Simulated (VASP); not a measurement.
VASP inputs for CsCl (strained database structure)

INCAR

```
LREAL = .FALSE.
EDIFF = 1E-7
ENCUT = 520
LELF = .TRUE.
ISMEAR = -1
ISIF = 2
NBANDS = 15
LASPH = .TRUE.
NSW = 0
PREC = Accurate
SIGMA = 0.02
LWAVE = .FALSE.
IBRION = -1
GGA = PE
NELM = 120
LCHARG = .TRUE.
```

KPOINTS

```
KPOINTS created by Atomic Simulation Environment
0
Gamma
6 6 6
0 0 0
```

KPOINTS_OPT

```
special points
7
Reciprocal
0.0000000000 0.0000000000 0.0000000000 1
0.5000000000 0.0000000000 0.5000000000 1
0.6250000000 0.2500000000 0.6250000000 1
0.3750000000 0.3750000000 0.7500000000 1
0.5000000000 0.5000000000 0.5000000000 1
0.5000000000 0.2500000000 0.7500000000 1
0.0000000000 0.5000000000 0.5000000000 1
```

POSCAR

```
Cs Cl
 1.0000000000000000
     0.0000000000000000    3.4656735410000001    3.5020953324000001
     3.4656735410000001    0.0000000000000000    3.5020953324000001
     3.4656735410000001    3.4656735410000001    0.0000000000000000
 Cs  Cl
   1   1
Cartesian
  0.0000000000000000  0.0000000000000000  0.0000000000000000
  3.4656735409999997  3.4656735409999997  3.5020953324000001
```

VASP ran with the recommended PBE PAW datasets (16 valence electrons in the cell).

Q: Predict the results.

A: gap between bands v and c 4.96 eV; least direct gap 4.99 eV; pressure 0.7 GPa.

Band v is the last that the valence electrons fill when counted band by band, and c is the next. Levels in eV from the top of v:

```tsv
point	v−1	v	c	c+1
Γ	-0.03	-0.03	4.96	6.99
X	0.00	0.00	5.48	7.41
K	-0.19	-0.05	6.22	7.99
L	-0.41	-0.40	6.99	7.87
W	-0.05	-0.03	6.90	6.91
```

Time and hardware: the PBE single point behind this (2 atoms in its input) took 59 s (wall time) on one MPI rank of Intel Xeon Platinum 8488C. Command: `mpirun -np 1 vasp_std`. The host was shared with other jobs, which can slow a run.
